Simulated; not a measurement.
# A point defect in ZnS: C interstitial

An exercise on one series of results from a longer session: the logs are not shown, and one member is left open.

Method: DFT PBE, scalar-relativistic, plane waves, PAW.

3 further runs of the same task are left out: 3 set aside as unsound or not needed.

## The system as given

Symmetry: P6_3mc, No. 186, hexagonal system. Conventional cell: a = 3.844 Å, b = 3.844 Å, c = 6.305 Å, α = 90.00°, β = 90.00°, γ = 120.00°. Zn (site symmetry 3m) is surrounded by 4 S at 2.36 Å. S (site symmetry 3m) has 4 Zn at 2.36 Å in its first shell of neighbours.

Structure file:

```cif
data_structure
_symmetry_space_group_name_H-M 'P6_3mc'
_symmetry_Int_Tables_number 186
_cell_length_a 3.8441
_cell_length_b 3.8441
_cell_length_c 6.3046
_cell_angle_alpha 90.000
_cell_angle_beta 90.000
_cell_angle_gamma 120.000
_cell_volume 80.68
loop_
_atom_site_label
_atom_site_type_symbol
_atom_site_symmetry_multiplicity
_atom_site_Wyckoff_symbol
_atom_site_fract_x
_atom_site_fract_y
_atom_site_fract_z
_atom_site_occupancy
Zn1 Zn 2 b 0.33333 0.66667 0.00027 1
S1 S 2 b 0.33333 0.66667 0.37473 1
```

It goes back to an entry of the Materials Project.

This cell was relaxed beforehand with the same method: volume 20.17 Å³/atom, gap on the mesh 2.08 eV.

The host's static dielectric tensor, from an earlier linear-response run, has a mean of 9.20.

The perfect supercell (rows -2 -1 1; 1 -1 1; 1 2 1 in vectors of this cell) was computed beforehand with the same settings: E(σ→0) = -76009.1008 eV for 36 atoms, gap 3.11 eV on its own mesh.

The first run:

input.yaml

```yaml
crystal:
  lattice:
    - [-5.766100406, -3.3290596215, 6.3046430618]
    - [5.7661004059, -3.3290596216, 6.3046430618]
    - [1.0e-10, 6.6581192431, 6.3046430618]
  atoms:
    - { symbol: Zn, position: [0.5556444468, 0.2223111134, 0.2223111134] }
    - { symbol: Zn, position: [0.5556444468, 0.8889777801, 0.5556444468] }
    - { symbol: Zn, position: [0.2223111134, 0.5556444468, 0.2223111134] }
    - { symbol: Zn, position: [0.8889777801, 0.8889777801, 0.2223111134] }
    - { symbol: Zn, position: [0.2223111134, 0.2223111134, 0.5556444468] }
    - { symbol: Zn, position: [0.5556444468, 0.5556444468, 0.8889777801] }
    - { symbol: Zn, position: [0.2223111134, 0.8889777801, 0.8889777801] }
    - { symbol: Zn, position: [0.8889777801, 0.5556444468, 0.5556444468] }
    - { symbol: Zn, position: [0.8889777801, 0.2223111134, 0.8889777801] }
    - { symbol: Zn, position: [0.6112000023, 0.6112000023, 0.277866669] }
    - { symbol: Zn, position: [0.6112000023, 0.277866669, 0.6112000023] }
    - { symbol: Zn, position: [0.2907736955, 0.94420395, 0.271226621] }
    - { symbol: Zn, position: [0.9291718443, 0.2803591498, 0.2663944593] }
    - { symbol: Zn, position: [0.277866669, 0.6112000023, 0.6112000023] }
    - { symbol: Zn, position: [0.6112000023, 0.9445333356, 0.9445333356] }
    - { symbol: Zn, position: [0.2724152886, 0.2731252137, 0.9436941586] }
    - { symbol: Zn, position: [0.9445333356, 0.9445333356, 0.6112000023] }
    - { symbol: Zn, position: [0.9445333356, 0.6112000023, 0.9445333356] }
    - { symbol: S, position: [0.6804666644, 0.347133331, 0.347133331] }
    - { symbol: S, position: [0.6804666644, 0.0137999977, 0.6804666644] }
    - { symbol: S, position: [0.347133331, 0.6804666644, 0.347133331] }
    - { symbol: S, position: [0.0275881551, 0.0014033739, 0.3384135129] }
    - { symbol: S, position: [0.347133331, 0.347133331, 0.6804666644] }
    - { symbol: S, position: [0.6804666644, 0.6804666644, 0.0137999977] }
    - { symbol: S, position: [0.3510524122, 0.0142265039, 0.0119564942] }
    - { symbol: S, position: [0.0137999977, 0.6804666644, 0.6804666644] }
    - { symbol: S, position: [0.0065935792, 0.3615063695, 0.003776977] }
    - { symbol: S, position: [0.7360222199, 0.7360222199, 0.4026888866] }
    - { symbol: S, position: [0.7360222199, 0.4026888866, 0.7360222199] }
    - { symbol: S, position: [0.4026888866, 0.0693555532, 0.4026888866] }
    - { symbol: S, position: [0.0693555532, 0.4026888866, 0.4026888866] }
    - { symbol: S, position: [0.4026888866, 0.7360222199, 0.7360222199] }
    - { symbol: S, position: [0.7360222199, 0.0693555532, 0.0693555532] }
    - { symbol: S, position: [0.4026888866, 0.4026888866, 0.0693555532] }
    - { symbol: S, position: [0.0693555532, 0.0693555532, 0.7360222199] }
    - { symbol: S, position: [0.0693555532, 0.7360222199, 0.0693555532] }
    - { symbol: C, position: [0.141275288, 0.1487127587, 0.1333697727] }
  host:
    lattice:
      - [3.8440669373, 0.0, 0.0]
      - [-1.9220334686, 3.3290596216, 0.0]
      - [0.0, 0.0, 6.3046430618]
    atoms:
      - { symbol: Zn, position: [0.3333333333, 0.6666666667, 0.0002666736] }
      - { symbol: Zn, position: [0.6666666667, 0.3333333333, 0.5002666736] }
      - { symbol: S, position: [0.3333333333, 0.6666666667, 0.3747333264] }
      - { symbol: S, position: [0.6666666667, 0.3333333333, 0.8747333264] }
basis:
  ecutwfc: 420
  xc_grid: 2
kpoints:
  mp_grid: { grid: [2, 2, 2], shift: [0.5, 0.5, 0.5] }
hamiltonian:
  xc: pbe
scf:
  occupations: { method: gaussian, width: 0.01 }
output:
  forces: true
  stress: false
  eigenvalues: true
  charged_corrections:
    defect_position: [0.14285714, 0.14285714, 0.14285714]
    epsilon: [[9.0014, 0.0, 0.0], [0.0, 9.0014, 0.0], [0.0, 0.0, 9.607]]
  write_density: true
  write_potential: true
  elf: true
  volumetric_format: npy
relax:
  adjacent_minimum: "off"
  f_tol: 0.025
  max_steps: 45
```

Launch:

```
$ dft run input.yaml --threads 4 --pin off --max-ram 10240MiB --backend cpu --events-out ev --progress --plain --runs-dir out
```

Steps of the session up to this table: Relaxing the defect, charge 0; Charge state +1; More of the same log: C interstitial, charge +1, atoms relaxed at the host's cell; Charge state +2; Relaxing the defect, charge +3; More of the same log: C interstitial, charge +3, atoms relaxed at the host's cell.

One of the session's tables, all rows but one given; the rest of the session is left out.

It belongs to the step «Putting the energies together». 

| charge | E(defect cell) - E(host) (eV) | image and alignment correction (eV) | over the neutral state, Fermi level at the valence top (eV) | formation energy (eV) | largest move (Å) |
| --- | --- | --- | --- | --- | --- |
| +3 | -264.399 | 1.709 | -0.454 | 4.81 | 2.04 |
| +2 | -258.922 | 1.041 | -1.165 | 4.10 | 2.03 |
| +1 | ? | ? | ? | ? | ? |
| 0 | -245.678 | 0.000 | 0.000 | 5.27 | 1.66 |

**Question.** Estimate the row for charge = +1.

Worked estimate for «E(defect cell) - E(host) (eV)». A straight line through the neighbours (2, -258.922) and (0, -245.678) gives -258.922 + (-245.678 + 258.922) × (1 − 2) / (0 − 2) = -252.300; a parabola fitted to 3 rows on both sides gives -252.682.

The run gave: E(defect cell) - E(host) (eV): -252.444; image and alignment correction (eV): 0.321; over the neutral state, Fermi level at the valence top (eV): -0.925; formation energy (eV): 4.34; largest move (Å): 1.67. In «E(defect cell) - E(host) (eV)» the line misses by +0.144 and the parabola by -0.238.

Atoms are taken from and returned to the elements' standard states: C -250.944 eV an atom at this level. Charged cells are corrected for image charges with the static dielectric tensor and aligned with the host's potential at far atoms (dft place-levels); the valence top of the host lies at 5.519 eV on the runs' scale, and no band-filling term is added.

Limits of these values: In charge +3 the extra carrier would gain by moving to a band edge of the host at this level and cell size; a small cell and a semilocal functional both favour that, so a real bound level isn't ruled out. Warnings in the runs' records: filled band counts differ across k points, seeded moment not kept, field response mesh resolution.

Cost: 7 of the runs behind this needed 5.3 s to 2.6 min of wall time each (median 86 s), on 4 threads of various AMD EPYC, Arm Neoverse and Intel Xeon processors. Of these: PBE single point (36 atoms), 5.3 s; PBE phonon run, 82 s; PBE relaxation (4 runs, 37 atoms), 86 s to 2.6 min each. Each time covers all that its run computed. The machines were shared with other jobs. The program was a development build.
